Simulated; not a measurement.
The following input was run with an electronic-structure code.

```yaml
crystal:
  lattice:
    - [3.6920379618, 0.0240368042, -0.0213828984]
    - [-1.8252024978, 3.2093816039, 0.0213623593]
    - [-0.0372057408, 0.0214394783, 6.2503005809]
  atoms:
    - { symbol: "Y", position: [0.6706072272, 0.3429187082, 0.7110839096] }
    - { symbol: "Y", position: [0.3429187082, 0.6706072272, 0.2889160904] }
    - { symbol: S, position: [-0.0083379805, -0.0083379805, 0.0] }
    - { symbol: O, position: [0.3353726281, 0.6594394171, 0.6189733491] }
    - { symbol: O, position: [0.6594394171, 0.3353726281, 0.3810266509] }
basis:
  ecutwfc: 420
kpoints:
  mp_grid: { grid: [9, 9, 4] }
hamiltonian:
  xc: pbesol
scf:
  occupations: { method: gaussian, width: 0.02 }
output:
  forces: true
  stress: true
  eigenvalues: true
```

It can be run as
```bash
dft run input.yaml --threads 1 --pin off --backend cpu --events-out ev --progress --plain --runs-dir out  # memory cap (--max-ram) not shown
```

Level of theory: DFT PBEsol, scalar-relativistic, plane waves, PAW.

From the run's log, abridged (iterations and final results):

```
SCF iter   1: F=—  HF=-9607.569940 eV  |F-HF|=—  |Δ(HF+E_count)|=         —  Δρ=1.23e-2  dr2=9.35e-2  ethr=1.77e-3  ⟨swp⟩=6.0  Hψ=18915  notcnv=0
SCF iter   2: F=—  HF=-9607.547358 eV  |F-HF|=—  |Δ(HF+E_count)|=   2.26e-2  Δρ=3.63e-3  dr2=7.90e-3  ethr=2.34e-4  ⟨swp⟩=2.0  Hψ=7983  notcnv=0  defer=162
SCF iter   3: F=—  HF=-9607.545985 eV  |F-HF|=—  |Δ(HF+E_count)|=   1.37e-3  Δρ=1.32e-3  dr2=1.10e-3  ethr=1.98e-5  ⟨swp⟩=2.0  Hψ=6417  notcnv=0
automatic band count: iteration 3 solves 24 bands in place of 25: the levels show a gap, and the empty bands left out lie too high to hold charge; the band table lists the bands solved (type scf.n_extra_bands for more)
SCF iter   4: F=—  HF=-9607.545977 eV  |F-HF|=—  |Δ(HF+E_count)|=   8.26e-6  Δρ=3.08e-4  dr2=7.68e-5  ethr=2.74e-6  ⟨swp⟩=2.5  Hψ=6221  notcnv=0
SCF iter   5: F=—  HF=-9607.546003 eV  |F-HF|=—  |Δ(HF+E_count)|=   2.59e-5  Δρ=5.66e-5  dr2=3.00e-6  ethr=1.92e-7  ⟨swp⟩=2.8  Hψ=6844  notcnv=0
SCF iter   6: F=—  HF=-9607.546004 eV  |F-HF|=—  |Δ(HF+E_count)|=   1.73e-6  Δρ=1.40e-5  dr2=1.73e-7  ethr=7.49e-9  ⟨swp⟩=2.5  Hψ=5775  notcnv=0
SCF iter   7: F=-9607.546005 eV  HF=-9607.546005 eV  |F-HF|=2.73e-11  |Δ(HF+E_count)|=   1.59e-7  Δρ=4.29e-6  dr2=1.22e-8  ethr=2.50e-10  ⟨swp⟩=5.0  Hψ=15173  notcnv=0
SCF 1 converged in 7 iterations: F = -9607.546005 eV  dr2 = 1.22e-8
SCF converged after 7 iterations
Free energy (F): -9607.546005 eV
Harris-Foulkes:  -9607.546005 eV  (|F-HF|=2.73e-11)
Internal energy: -9607.546005 eV  (E = F + TS)
E sigma→0 (E₀):  -9607.546005 eV
Fermi energy:    11.890277 eV
--- Per-component energies (eV) ---
  E_band       = -122.509710
  E_kinetic    = 1085.488134
  E_local      = -1973.407696  (includes V_loc(G=0)·N_el)
  E_nonlocal   = 228.609849
  E_hartree    = 703.441319
  E_xc         = -594.542634
  E_vxc        = -683.036442  (∫ρ·V_xc dr)
  E_paw        = -6437.004737  (= ΣΔE_a)
  E_vpaw       = -187.050918  (= ΣTr[D̂ρ^β])
  E_aug_tail   = 0.004962  (compensation charges beyond the density's cutoff)
  E_ewald      = -2620.565272
  E_core_change = 0.430071  (= ΣΔE_core)
  E_smearing   =  0.000000  (= −TS)
--- Forces (eV/Å), atoms counted from 1 ---
  atom   1  Y      0.32939179    -0.57708352     2.10651652
  atom   2  Y     -0.66449512    -0.00341515    -2.10657226
  atom   3  S      0.13643627     0.23634000     0.00003578
  atom   4  O     -0.54435789     0.54360231     1.57286123
  atom   5  O      0.74303809    -0.19944674    -1.57286133
--- Stress (GPa, compression-positive) ---
       13.288208      -2.816358       1.794988
       -2.816358      10.038111      -1.035008
        1.794987      -1.035008      22.780158
  P = ⅓ Tr σ = 15.3688 GPa (153.688 kbar)
--- Band table (eV; the first three rows and the last of 163) ---
  k-point 0: bands = ["-29.7552", "-29.6363", "-11.2539", "-9.8254", "-9.8097", "-9.7687", "-9.6456", "-9.6383", "-6.3400", "-5.8581", "-0.6013", "6.4563", "6.4900", "6.7809", "7.0511", "7.0802", "7.1760", "10.0542", "10.3015", "10.3986", "13.5302", "14.8305", "14.8308", "16.0005"]
  k-point 1: bands = ["-29.7525", "-29.6391", "-11.2183", "-9.8736", "-9.8221", "-9.7706", "-9.6529", "-9.6406", "-6.3374", "-5.7688", "-0.7204", "6.3789", "6.4102", "6.5482", "7.0958", "7.2505", "7.7004", "9.6155", "10.3758", "10.4578", "13.8549", "15.0812", "15.0918", "15.9825"]
  k-point 2: bands = ["-29.7496", "-29.6421", "-11.1794", "-9.9437", "-9.8201", "-9.7691", "-9.6579", "-9.6431", "-6.3347", "-5.6786", "-0.8396", "6.3195", "6.3440", "6.4483", "7.1480", "7.3121", "8.6430", "8.7097", "10.4566", "10.5241", "14.4601", "15.3051", "15.5025", "15.5106"]
  k-point 162: bands = ["-29.6789", "-29.6263", "-11.3030", "-10.9932", "-10.0152", "-9.9068", "-9.7712", "-9.7456", "-5.4311", "-5.1706", "-0.3762", "5.9179", "6.6575", "7.0478", "7.5042", "7.6455", "8.4834", "8.8720", "9.0025", "9.4133", "14.2608", "15.5415", "16.2812", "16.7148"]
```

Self-consistency was reached.

The PBEsol single point behind this (5 atoms in its input) took 24 s on one thread (processor not recorded). The program was a development build.
